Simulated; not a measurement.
Theory: DFT PBE, scalar-relativistic, plane waves, PAW.

Plane waves to 420 eV, a k mesh through Γ of 6×6×6 on the computed 6-atom cell and Gaussian smearing (0.02 eV); no spin polarisation.

```
Sr S O
1.0
    -0.00527    3.72805    3.75008
     3.71964   -0.00693    3.75174
     3.71119    3.72126    0.00152
Sr S O
1 1 4
Direct
  0.54258 0.50817 0.53284
  0.00786 0.97128 0.05289
  0.84794 0.86148 0.87541
  0.33040 0.90031 0.87353
  0.86964 0.38606 0.81684
  0.90158 0.87270 0.34849
```

(1) Is this geometry at equilibrium? Which atom feels the largest force?

(2) Give all forces and the stress.

Some atoms are far too close here, so the PAW spheres overlap strongly and the numbers are rough.

Results:

(1) It isn't. Atom 2 (S) feels (-12.80, -21.03, 11.02) eV/Å, 26.977 eV/Å in size.

(2)
| atom | Fx | Fy | Fz |
| --- | --- | --- | --- |
| Sr1 | 0.153 | 0.496 | -0.303 |
| S2 | -12.803 | -21.033 | 11.020 |
| O3 | 2.969 | 3.993 | 1.733 |
| O4 | -1.111 | 2.176 | 0.988 |
| O5 | -0.530 | 3.847 | -2.780 |
| O6 | 11.322 | 10.521 | -10.658 |
Stress (GPa, compression positive):
```
 10.73   6.97 -14.95
  6.97  -3.39  -6.83
-14.95  -6.83   8.17
```

Run time: the PBE single point behind this (6 atoms in its input) took 26 s on one thread (processor not recorded). The program was a development build.
